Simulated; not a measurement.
## Mg: the effect of functional

The system is Mg.

```
Mg
1.0
     3.17683    0.00000    0.00000
    -1.58841    2.75121    0.00000
     0.00000    0.00000   10.31886
Mg
4
Direct
  0.66667 0.33333 0.75000
  0.00000 0.00000 0.50000
  0.33333 0.66667 0.25000
  0.00000 0.00000 0.00000
```

Alike in all runs:

| Property | Result |
| --- | --- |
| Program | unnamed code |
| Task | band structure |
| Potentials or basis | all-electron LAPW, scalar-relativistic |
| Basis error allowed | 0.002 eV/atom |
| k mesh | 10 × 10 × 3 |
| Occupations | fermi-dirac, width 0.05 eV |
| Spin | no spin polarisation |

Question: One run gave: pressure -1.3 GPa. Which functional did it use?
A. PBEsol
B. r2SCAN
C. LDA

Answer: C.

| functional | cutoff | pressure (GPa) |
| --- | --- | --- |
| PBEsol | 95 eV (chosen from the basis error) | 0.2 |
| LDA | 96 eV (chosen from the basis error) | -1.3 |
| r2SCAN | 95 eV (chosen from the basis error) | 0.2 |

Runs at the PBE level aren't shown here.

Wall time of the runs with 4 atoms in the input: LDA band structure, 3.8 s; PBEsol band structure, 3.8 s; r2SCAN band structure, 4.7 s. They ran on 2 threads of Arm Neoverse V1. The times give a sense of scale, and aren't a controlled comparison. The hosts were shared with other jobs. The program was a development build.
